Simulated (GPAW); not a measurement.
Runs of GPAW 26.7.0 on NaCl. Symmetry: Pm-3m, No. 221, cubic system. Conventional cell: a = 3.502 Å, b = 3.502 Å, c = 3.502 Å, α = 90.00°, β = 90.00°, γ = 90.00°. Around Cl (site symmetry m-3m) lie 8 Na at 3.03 Å. Na (site symmetry m-3m) has 8 Cl at 3.03 Å as nearest neighbours. Measurements of this composition are mostly on another form, of space group No. 225.

| task | level | potentials or basis | cell | k mesh | optimizer | fmax | max steps | convergence | band path | gap on the mesh (eV) | pressure (GPa) | relaxed volume (Å³/atom) |
| --- | --- | --- | --- | --- | --- | --- | --- | --- | --- | --- | --- | --- |
| relaxation of cell and atoms | RPBE | the program's PAW data sets (release 1.2.1) made for this functional, pw | relaxed | 8 × 8 × 8 | LBFGS | 0.02 eV/Å | 60 | density=1e-05 forces=0.0001 | - | 4.04 | 0.1 | 23.05 |
| band structure | r2SCAN | GPAW PAW data sets (gpaw-data 1.2.1), pw | as given | 8 × 8 × 8 | - | - | - | - | GXMGRX,MR | 4.79 | (c) | - |
| relaxation of cell and atoms | PBEsol | PAW data sets generated in the run's folder for this functional, pw | relaxed | 8 × 8 × 8 | FIRE | 0.02 eV/Å | 60 | density=1e-05 forces=0.0001 | - | 3.98 | -0.1 | (a) |
| band structure | LDA | the program's PAW data sets (release 1.2.1) made for this functional, pw | as given | 8 × 8 × 8 | - | - | - | - | GXMGRX,MR | 3.60 | -3.0 | - |
| relaxation of cell and atoms | revPBE | the program's PAW data sets (release 1.2.1) made for this functional, pw | relaxed | 8 × 8 × 8 | LBFGS | 0.02 eV/Å | 40 | density=1e-05 forces=0.0001 | - | (b) | 0.1 | 22.89 |
| band structure | PBEsol | PAW data sets generated in the run's folder for this functional, pw | as given | 8 × 8 × 8 | - | - | - | - | GXMGRX,MR | 3.84 | -1.2 | - |
| band structure | LDA | PAW data sets generated in the run's folder for this functional, pw | as given | 6 × 6 × 6 | - | - | - | - | GXMGRX,MR | 3.60 | -3.0 | - |

Alike in all rows: no spin polarisation; cutoff (eV) 800; smearing fermi-dirac 0.05 eV.

Estimate the missing entries.

(a) 20.57; (b) 4.05; (c) -1.0.

Caveats: the real-space grid changes only in steps as the cell moves (some runs); the PAW data sets were made with another functional, which shifts forces and pressure a little (some runs).

A k mesh can miss the band edges.

Runs at the PBE level aren't shown here.

Wall times with 2 atoms in the input: LDA band structure (2 runs), 39 to 41 s each; revPBE cell relaxation, 51 s; RPBE cell relaxation, 51 s; PBEsol band structure, 53 s; PBEsol cell relaxation, 1.7 min; r2SCAN band structure, 3.2 min. They ran on one thread of Arm Neoverse V1. Each time covers all that its run computed. The hosts were shared with other jobs.
